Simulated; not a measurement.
# BeSe (F-43m): relaxation of cell and atoms with LDA

Aim: the relaxation of cell and atoms of BeSe with LDA.

All numbers are computed with an electronic-structure code; they aren't measurements. Logs are shortened: lines on timing, memory, paths and dates and some standing lists are left out, and cuts for length are marked.

## Step 1: The cell of the first run

Symmetry: F-43m, No. 216, cubic system. The conventional cell has a = 5.070 Å, b = 5.070 Å, c = 5.070 Å, α = 90.00°, β = 90.00°, γ = 90.00°. Se (site symmetry -43m) is surrounded by 4 Be at 2.20 Å. Around Be (site symmetry -43m) lie 4 Se at 2.20 Å.

## Step 2: Relaxation of cell and atoms, LDA (another cell of the same crystal, with 8 atoms)

Input file input.yaml:

```yaml
crystal:
  lattice:
    - [5.07, 0.0, 0.0]
    - [0.0, 5.07, 0.0]
    - [0.0, 0.0, 5.07]
  atoms:
    - { symbol: Se, position: [0.25, 0.25, 0.25] }
    - { symbol: Se, position: [0.25, 0.75, 0.75] }
    - { symbol: Se, position: [0.75, 0.75, 0.25] }
    - { symbol: Se, position: [0.75, 0.25, 0.75] }
    - { symbol: Be, position: [0.0, 0.0, 0.0] }
    - { symbol: Be, position: [0.0, 0.5, 0.5] }
    - { symbol: Be, position: [0.5, 0.0, 0.5] }
    - { symbol: Be, position: [0.5, 0.5, 0.0] }
hamiltonian:
  xc: lda
  pseudopotentials: { kind: paw }
kpoints:
  mp_grid: { grid: [5, 5, 5] }
scf:
  occupations: { method: gaussian, width: 0.01 }
output:
  forces: true
  stress: true
  eigenvalues: true
  write_density: true
  write_potential: true
  elf: true
  volumetric_format: npy
relax:
  f_tol: 0.01
  max_steps: 40
  cell: { stress_tol: 0.05 }
```

Potentials or basis: built-in PAW.

The run is started by

```
> dft run input.yaml --threads 4 --pin off --max-ram 11264MiB --backend cpu --events-out ev --progress --plain --runs-dir out
```

What it wrote:

```text
Warning: RAYON_NUM_THREADS=4 ignored (pool sized by the plan → 4); use --threads N
Engine: dft, aarch64-unknown-linux-gnu
Pseudopotentials: kind: paw
Pseudopotential: Se, paw, valence charge 16, recommended cutoff 420 eV (normal), Se.paw
Pseudopotential: Be, paw, valence charge 2, recommended cutoff 420 eV (normal), Be.paw
Functional definition: SPW92
  exchange = slater_x
  correlation = pw_c
Crystal: 8 atoms, lattice volume = 130.324 Å³
Basis set: ecut = 420 eV, 2517 PW (Γ)
Bands: 44, of which v1, the nominal top of the filled ones, is band 36 counted from 1 (35 counted from 0)
Symmetry: 96 space group operations
Space group: F-43m (ITA 216), of the structure as read, at distance tolerance 5.1e-5 Å
k-points: 10 of 125 (time reversal used)
Non-local potential: Se, projectors of the file, l = 0: 2, l = 1: 2, l = 2: 3, l = 3: 1
Non-local potential: Be, projectors of the file, l = 0: 2, l = 1: 2, l = 2: 1
PAW form: soft (Blöchl's): semilocal exchange-correlation on the pseudo side does not see the compensation charge
PAW frozen core: Se, regenerated for the run's functional, and the local potential with it (the file was generated under x = pbe(κ = 0.804, μ = 0.2195149727645171), c = pbe(β = 0.06672455060314922))
PAW frozen core: Be, regenerated for the run's functional, and the local potential with it (the file was generated under x = pbe(κ = 0.804, μ = 0.2195149727645171), c = pbe(β = 0.06672455060314922))
PAW one-centre angular grid: Se, 590 points (default); XC on 64 Gauss nodes
PAW one-centre angular grid: Be, 110 points (default); XC on 64 Gauss nodes
Initial density: superposition of atomic densities (neutral atoms: chi_scale 0, normalization atom), corrected by the library's trained network
Initial wavefunctions: pseudopotential atomic-orbital guess
Functional: x = slater, c = lda
SCF iter   1: F=—  HF=-21892.548314 eV  |F-HF|=—  |Δ(HF+E_count)|=         —  Δρ=4.69e-3  dr2=1.61e-2  ethr=1.77e-3  ⟨swp⟩=9.7  Hψ=1973  notcnv=0  defer=1
preconditioner: auto → Resta (q_TF=auto, 2.471 Å⁻¹)  ε∞=3.9  [insulator: Δε(μ)=2.408 eV  Ē_g=10.769 eV  σ=0.010 eV  W_gap=1.00  n_scr=26 (ndim 8)  ℏωp=18.4 eV  f_vac=0.008  D(μ)=0.00/eV (n_scr^D=0)  ε∞_Penn≈3.9]
SCF iter   2: F=—  HF=-21892.544706 eV  |F-HF|=—  |Δ(HF+E_count)|=   3.61e-3  Δρ=2.19e-3  dr2=2.87e-3  ethr=2.23e-5  ⟨swp⟩=2.3  Hψ=642  notcnv=0  defer=24
SCF iter   3: F=—  HF=-21892.544290 eV  |F-HF|=—  |Δ(HF+E_count)|=   4.16e-4  Δρ=5.46e-4  dr2=2.86e-4  ethr=3.99e-6  ⟨swp⟩=2.0  Hψ=616  notcnv=0  defer=24
SCF iter   4: F=—  HF=-21892.544205 eV  |F-HF|=—  |Δ(HF+E_count)|=   8.45e-5  Δρ=1.95e-4  dr2=5.05e-5  ethr=3.97e-7  ⟨swp⟩=2.0  Hψ=809  notcnv=0  defer=24
SCF iter   5: F=—  HF=-21892.544203 eV  |F-HF|=—  |Δ(HF+E_count)|=   2.43e-6  Δρ=4.51e-5  dr2=2.58e-6  ethr=7.02e-8  ⟨swp⟩=1.0  Hψ=416  notcnv=0  defer=24
SCF iter   6: F=-21892.544203 eV  HF=-21892.544203 eV  |F-HF|=2.28e-9  |Δ(HF+E_count)|=   2.63e-7  Δρ=7.98e-6  dr2=6.86e-8  ethr=1.39e-10  ⟨swp⟩=9.0  Hψ=2739  notcnv=0
SCF 1 converged in 6 iterations: F = -21892.544203 eV  dr2 = 6.86e-8
relax step   1: F+E_penalty+E_count = -21892.54420317 eV  Δ(F+E_penalty+E_count) = +0.000e0 eV  max|allowed force component| = 1.118e-16 eV/Å  Δτ_max = 0.0000 Å  P = +0.578 GPa  Ω = 130.324 Å³  (6 SCF iters, dr2 threshold 1.00e-7 eV, accepted)
Crystal: 8 atoms, lattice volume = 131.042 Å³
Basis set: ecut = 420 eV, 2553 PW (Γ)
Initial density: handed on by an earlier stage of this run
Initial wavefunctions: those handed on with the density
iter 1 solved again at ethr=5.47e-7 eV; its pass at ethr=3.10e-3 eV (dr2=3.94e-4 eV) is discarded
SCF iter   1: F=—  HF=-21892.545766 eV  |F-HF|=—  |Δ(HF+E_count)|=         —  Δρ=4.18e-4  dr2=3.68e-4  ethr=5.47e-7  ⟨swp⟩=2.5  Hψ=1891  notcnv=0
preconditioner: auto → Resta (q_TF=auto, 2.469 Å⁻¹)  ε∞=3.9  [insulator: Δε(μ)=2.398 eV  Ē_g=10.718 eV  σ=0.010 eV  W_gap=1.00  n_scr=26 (ndim 8)  ℏωp=18.3 eV  f_vac=0.007  D(μ)=0.00/eV (n_scr^D=0)  ε∞_Penn≈3.9]
SCF iter   2: F=—  HF=-21892.545666 eV  |F-HF|=—  |Δ(HF+E_count)|=   9.96e-5  Δρ=2.36e-4  dr2=1.25e-4  ethr=5.11e-7  ⟨swp⟩=1.0  Hψ=440  notcnv=0
SCF iter   3: F=—  HF=-21892.545622 eV  |F-HF|=—  |Δ(HF+E_count)|=   4.48e-5  Δρ=3.39e-5  dr2=1.58e-6  ethr=1.74e-7  ⟨swp⟩=2.0  Hψ=589  notcnv=0
SCF iter   4: F=-21892.545622 eV  HF=-21892.545622 eV  |F-HF|=8.73e-9  |Δ(HF+E_count)|=   2.65e-7  Δρ=6.59e-6  dr2=6.41e-8  ethr=1.11e-9  ⟨swp⟩=9.2  Hψ=3022  notcnv=0
SCF 2 converged in 4 iterations: F = -21892.545622 eV  dr2 = 6.41e-8
  Residual-converged pass: ⟨swp⟩=1.0  Hψ=480  notcnv=0  max |occ|·‖R‖ = 7.1e-9 eV (tolerance 1.0e-8 eV)  dr2=6.41e-8  dr2_onsite=1.53e-8  max |Δocc| = 0.0e0
relax step   2: F+E_penalty+E_count = -21892.54562185 eV  Δ(F+E_penalty+E_count) = -1.419e-3 eV  max|allowed force component| = 5.405e-17 eV/Å  Δτ_max = 0.0000 Å  P = +0.109 GPa  Ω = 131.042 Å³  energy of the carried Pulay correction = -1.146e-4 eV  (4 SCF iters, dr2 threshold 8.00e-7 eV, accepted)
Crystal: 8 atoms, lattice volume = 131.210 Å³
iter 1 solved again at ethr=3.06e-8 eV; its pass at ethr=3.10e-3 eV (dr2=2.20e-5 eV) is discarded
SCF iter   1: F=—  HF=-21892.545661 eV  |F-HF|=—  |Δ(HF+E_count)|=         —  Δρ=9.76e-5  dr2=2.06e-5  ethr=3.06e-8  ⟨swp⟩=2.1  Hψ=1868  notcnv=0
preconditioner: auto → Resta (q_TF=auto, 2.469 Å⁻¹)  ε∞=3.9  [insulator: Δε(μ)=2.402 eV  Ē_g=10.712 eV  σ=0.010 eV  W_gap=1.00  n_scr=26 (ndim 8)  ℏωp=18.3 eV  f_vac=0.007  D(μ)=0.00/eV (n_scr^D=0)  ε∞_Penn≈3.9]
SCF iter   2: F=—  HF=-21892.545655 eV  |F-HF|=—  |Δ(HF+E_count)|=   5.47e-6  Δρ=5.60e-5  dr2=7.18e-6  ethr=2.86e-8  ⟨swp⟩=1.0  Hψ=440  notcnv=0
SCF iter   3: F=—  HF=-21892.545653 eV  |F-HF|=—  |Δ(HF+E_count)|=   2.46e-6  Δρ=8.40e-6  dr2=9.99e-8  ethr=9.97e-9  ⟨swp⟩=2.0  Hψ=589  notcnv=0
SCF iter   4: F=-21892.545653 eV  HF=-21892.545653 eV  |F-HF|=6.34e-9  |Δ(HF+E_count)|=   1.97e-8  Δρ=2.14e-6  dr2=5.28e-9  ethr=4.13e-11  ⟨swp⟩=8.0  Hψ=2485  notcnv=0
SCF 3 converged in 4 iterations: F = -21892.545653 eV  dr2 = 5.28e-9
relax step   3: F+E_penalty+E_count = -21892.54565270 eV  Δ(F+E_penalty+E_count) = -3.086e-5 eV  max|allowed force component| = 5.819e-17 eV/Å  Δτ_max = 0.0000 Å  P = +0.001 GPa  Ω = 131.210 Å³  energy of the carried Pulay correction = -1.413e-4 eV  (4 SCF iters, dr2 threshold 2.97e-8 eV, accepted)
Initial wavefunctions: pseudopotential atomic-orbital guess (no wavefunctions were taken with the density)
iter 1 solved again at ethr=5.87e-7 eV; its pass at ethr=3.10e-3 eV (dr2=4.23e-4 eV) is discarded
SCF iter   1: F=—  HF=-21892.545675 eV  |F-HF|=—  |Δ(HF+E_count)|=         —  Δρ=2.84e-4  dr2=2.19e-6  ethr=5.87e-7  ⟨swp⟩=2.6  Hψ=2922  notcnv=0
SCF iter   2: F=—  HF=-21892.545750 eV  |F-HF|=—  |Δ(HF+E_count)|=   7.49e-5  Δρ=1.44e-4  dr2=5.60e-7  ethr=3.04e-9  ⟨swp⟩=1.6  Hψ=551  notcnv=0
SCF iter   3: F=—  HF=-21892.545776 eV  |F-HF|=—  |Δ(HF+E_count)|=   2.59e-5  Δρ=4.44e-7  dr2=1.65e-10  ethr=7.78e-10  ⟨swp⟩=1.0  Hψ=440  notcnv=0
SCF iter   4: F=-21892.545776 eV  HF=-21892.545776 eV  |F-HF|=0.00e0  |Δ(HF+E_count)|=  9.46e-11  Δρ=2.11e-7  dr2=6.23e-11  ethr=1.00e-12  ⟨swp⟩=6.0  Hψ=2097  notcnv=0
SCF 4 converged in 4 iterations: F = -21892.545776 eV  dr2 = 6.23e-11
relax step   4: F+E_penalty+E_count = -21892.54577607 eV  Δ(F+E_penalty+E_count) = -1.234e-4 eV  max|allowed force component| = 6.133e-17 eV/Å  Δτ_max = 0.0000 Å  P = +0.001 GPa  Ω = 131.210 Å³  stress off target by 1.35e-3 GPa  SCF on the basis re-selected at this cell (its energy is not comparable with the rows above)  (4 SCF iters)
basis re-selected at this cell: Δ(F+E_penalty+E_count) = -1.234e-4 eV, ΔP = +0.000 GPa vs the last step (what re-selecting the basis moved, of the pressure what is left beyond the Pulay correction that the steps carried, after the strain that the cell walked since its last selection, with what the two solves' SCF thresholds leave and, on support functions, any second-order correction that the steps lacked; it is no measure of the basis error at this ecutwfc). This SCF's stress stands 1.35e-3 GPa from its target on what of the cell is left free (relax.cell.stress_tol is 5.00e-2 GPa) and its largest allowed force component is 6.13e-17 eV/Å (relax.f_tol is 1.00e-2 eV/Å): within both
SCF converged after 4 iterations
Free energy (F): -21892.545776 eV
Harris-Foulkes:  -21892.545776 eV  (|F-HF|=0.00e0)
Internal energy: -21892.545776 eV  (E = F + TS)
E sigma→0 (E₀):  -21892.545776 eV
Fermi energy:    8.418013 eV
--- Per-component energies (eV) ---
  E_band       = -1530.204290
  E_kinetic    = 564.257842
  E_local      = -9987.826059  (includes V_loc(G=0)·N_el)
  E_nonlocal   = -2340.731971
  E_hartree    = 4931.448354
  E_xc         = -495.750355
  E_vxc        = -481.312628  (∫ρ·V_xc dr)
  E_paw        = -7526.005178  (= ΣΔE_a)
  E_vpaw       = 852.513687  (= ΣTr[D̂ρ^β])
  E_aug_tail   = -0.002333  (compensation charges beyond the density's cutoff)
  E_ewald      = -7046.926674
  E_core_change = 8.990598  (= ΣΔE_core)
  E_smearing   = -0.000000  (= −TS)
  E_closure    = -0.000000  (closes the sum)
  Σ components = -21892.545776   (vs F -21892.545776, Δ=0.00e0)
--- Forces (eV/Å), atoms counted from 1 ---
  atom   1  Se     0.00000000    -0.00000000     0.00000000
  atom   2  Se     0.00000000    -0.00000000     0.00000000
  atom   3  Se    -0.00000000    -0.00000000     0.00000000
  atom   4  Se     0.00000000    -0.00000000     0.00000000
  atom   5  Be    -0.00000000     0.00000000    -0.00000000
  atom   6  Be     0.00000000     0.00000000    -0.00000000
  atom   7  Be     0.00000000     0.00000000    -0.00000000
  atom   8  Be     0.00000000     0.00000000    -0.00000000
  max |Σ_I F_I| component: 1.66e-16 eV/Å
--- Stress (GPa, compression-positive) ---
        0.001354      -0.000000       0.000000
       -0.000000       0.001354       0.000000
       -0.000000       0.000000       0.001354
  P = ⅓ Tr σ = 0.0014 GPa (0.014 kbar)
--- Band table (eV; the first three rows and the last of 10) ---
  k-point 0: bands = ["-39.6941", "-39.6941", "-39.6941", "-39.6938", "-39.6938", "-39.6938", "-39.6918", "-39.6918", "-39.6918", "-39.6918", "-39.6918", "-39.6918", "-39.6870", "-39.6870", "-39.6870", "-39.6865", "-39.6865", "-39.6857", "-39.6857", "-39.6857", "-6.8630", "-4.9552", "-4.9552", "-4.9552", "1.9654", "1.9654", "1.9654", "4.4197", "4.4197", "4.4197", "4.4197", "4.4197", "4.4197", "7.2170", "7.2170", "7.2170", "9.6191", "9.6191", "9.6191", "11.3632", "11.3632", "11.3632", "11.6514", "12.1687"]
  k-point 1: bands = ["-39.6941", "-39.6939", "-39.6939", "-39.6938", "-39.6936", "-39.6936", "-39.6920", "-39.6920", "-39.6920", "-39.6920", "-39.6918", "-39.6918", "-39.6870", "-39.6869", "-39.6869", "-39.6865", "-39.6864", "-39.6858", "-39.6858", "-39.6857", "-6.7248", "-5.2062", "-4.9414", "-4.9414", "2.1205", "2.1205", "2.3987", "4.0749", "4.0749", "4.1430", "4.1430", "4.5968", "4.5968", "6.4166", "6.7678", "6.7678", "9.8842", "10.4527", "10.4527", "11.6032", "11.7001", "12.0596", "12.0596", "12.7588"]
  k-point 2: bands = ["-39.6940", "-39.6939", "-39.6933", "-39.6933", "-39.6931", "-39.6931", "-39.6926", "-39.6926", "-39.6925", "-39.6925", "-39.6918", "-39.6918", "-39.6868", "-39.6867", "-39.6867", "-39.6867", "-39.6862", "-39.6860", "-39.6860", "-39.6859", "-6.3325", "-5.7661", "-4.9188", "-4.9188", "2.5409", "2.5409", "3.3874", "3.3874", "3.4977", "3.7732", "3.7732", "4.9365", "5.1114", "5.1114", "5.8979", "5.8979", "10.5138", "11.1859", "12.4063", "12.4346", "12.4346", "13.4590", "13.7646", "13.7646"]
  k-point 9: bands = ["-39.6932", "-39.6931", "-39.6931", "-39.6931", "-39.6929", "-39.6929", "-39.6929", "-39.6929", "-39.6929", "-39.6928", "-39.6928", "-39.6928", "-39.6864", "-39.6864", "-39.6864", "-39.6863", "-39.6863", "-39.6862", "-39.6862", "-39.6862", "-5.6247", "-5.4021", "-5.4021", "-5.4021", "1.4238", "1.4238", "1.4238", "1.7080", "5.5599", "5.5599", "5.5599", "5.8633", "5.8633", "5.8633", "6.1642", "6.1642", "11.6247", "11.9863", "11.9863", "11.9863", "13.0778", "13.0778", "13.0778", "13.1803"]
--- Relaxed structure (3 steps of the walk, 3 accepted, 1 SCFs on fresh bases) ---
  F+E_penalty+E_count = -21892.54577607 eV   max|allowed force component| = 6.133e-17 eV/Å   (the final SCF, on the basis selected at the relaxed cell)
  cell:  # Å, volume = 131.2098 Å³
    - [5.081462548568956, -8.425943506694157e-34, -9.629649721936176e-34]
    - [-8.425943506694157e-34, 5.081462548568956, -2.1185229388259594e-33]
    - [-1.9901276092001438e-33, -2.1185229388259594e-33, 5.081462548568956]
  atoms:
    - { symbol: Se, position: [0.24999999999999997, 0.24999999999999997, 0.24999999999999997] }
    - { symbol: Se, position: [0.24999999999999997, 0.75, 0.75] }
    - { symbol: Se, position: [0.75, 0.75, 0.24999999999999997] }
    - { symbol: Se, position: [0.75, 0.24999999999999997, 0.75] }
    - { symbol: Be, position: [-3.826377087899524e-34, 3.299112613274281e-35, 1.9982631120881701e-35] }
    - { symbol: Be, position: [-4.459490153115578e-34, 0.49999999999999994, 0.49999999999999994] }
    - { symbol: Be, position: [0.49999999999999994, -6.909835563334591e-35, 0.49999999999999994] }
    - { symbol: Be, position: [0.49999999999999994, 0.49999999999999994, 2.473097911000211e-35] }
```

Run time: 7.2 s. Hardware: 4 threads of Arm Neoverse V1, shared host; peak memory 0.43 GiB.

What came out:

```
Free energy                            : -21892.5458 eV
Relaxed volume                         : 16.40 Å³/atom
Relaxed cell                           : a = 5.081 Å, b = 5.081 Å, c = 5.081 Å, α = 90.00°, β = 90.00°, γ = 90.00°
Space group after relaxing (to 0.05 Å) : F-43m (No. 216)
Energy gained by relaxing              : 0.2 meV/atom
Ionic steps                            : 4
Pressure after relaxing                : 0.0 GPa
Band gap on the k mesh                 : 2.40 eV
```

Step by step:
```tsv
step	energy change (eV)	largest force (eV/Å)	volume (Å³)
1	0.0000	0.0000	130.32
2	-0.0014	0.0000	131.04
3	-0.0014	0.0000	131.21
4	-0.0016	0.0000	131.21
```

Final structure:
```xyz
8
Lattice="5.0815 0.0000 0.0000 0.0000 5.0815 0.0000 0.0000 0.0000 5.0815" Properties=species:S:1:pos:R:3 pbc="T T T"
Se    1.2704    1.2704    1.2704
Se    1.2704    3.8111    3.8111
Se    3.8111    3.8111    1.2704
Se    3.8111    1.2704    3.8111
Be    0.0000    0.0000    0.0000
Be    0.0000    2.5407    2.5407
Be    2.5407    0.0000    2.5407
Be    2.5407    2.5407    0.0000
```

Caveat: odd divisions of the mesh miss points on the zone boundary, where band edges often lie, so the gap on the mesh can be too wide; the plane-wave basis is chosen anew once the cell has moved, so the energies of steps on either side of that aren't comparable; the PAW data sets come from PBE, with cores solved anew for the run's functional, which leaves a small shift of forces and pressure. A k mesh can miss the band edges.
